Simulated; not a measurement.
Crystal: CuO.

```
Cu O
1.0
    -2.34185    1.71130    0.00000
     0.85003    0.00000   -5.05787
    -2.34185   -5.13390    0.00000
Cu O
4 4
Cartesian
  -1.1500 -0.8247 -0.0030
  -3.4919 -2.5360 -0.0030
  -3.0669 -0.8247 -2.5320
  -3.0669 -4.2473 -2.5320
  -1.6834 -0.2483 -3.7964
  -1.6834 -3.6709 -3.7964
  -2.1084 0.3103 -1.2675
  -2.2756 -3.3602 -1.2432
```

Base run:

```yaml
Program: an electronic-structure code
Functional: r2SCAN
Potentials_or_basis: built-in PAW
Cutoff: "500 eV (not typed: the program's choice for these potentials)"
k_mesh: 9 × 5 × 5
Occupations: fermi-dirac, width 0.05 eV
Spin: no spin polarisation
Hubbard_terms: Cu d U = 5.3 eV
```

Its results: band gap on the k mesh none (metal or under the smearing width); pressure 4.3 GPa; largest force 2.670 eV/Å.

**Question.** The run is repeated on the same cell with these changes: functional from r2SCAN to LDA; cutoff from 500 eV (not typed: the program's choice for these potentials) to 420 eV (not typed: the program's choice for these potentials); hubbard terms from Cu d U = 5.3 eV to Cu d U = 4.5 eV. What comes out?

**Answer.** Band gap on the k mesh none (metal or under the smearing width); pressure -4.3 GPa; largest force 2.433 eV/Å.

Several settings changed at once, so the effect can't be laid on one alone.

Caveats: the run has no spin polarisation; U without spin polarisation on a metal has little footing; the PAW data sets come from PBE, with cores solved anew for the run's functional, which leaves a small shift of forces and pressure; forces of over 1 eV/Å show positions far from the minimum, so gaps and moduli don't describe the material at rest.

Wall times with 8 atoms in the input: LDA+U band structure, 48 s; r2SCAN+U band structure, 94 s. They ran on 4 threads of Arm Neoverse V1. Launch command: `dft run input.yaml --threads 4 --pin off --max-ram 11264MiB --backend cpu --events-out ev --progress --plain --runs-dir out`. Each time covers all that its run computed. The hosts were shared, and the program was a development build.
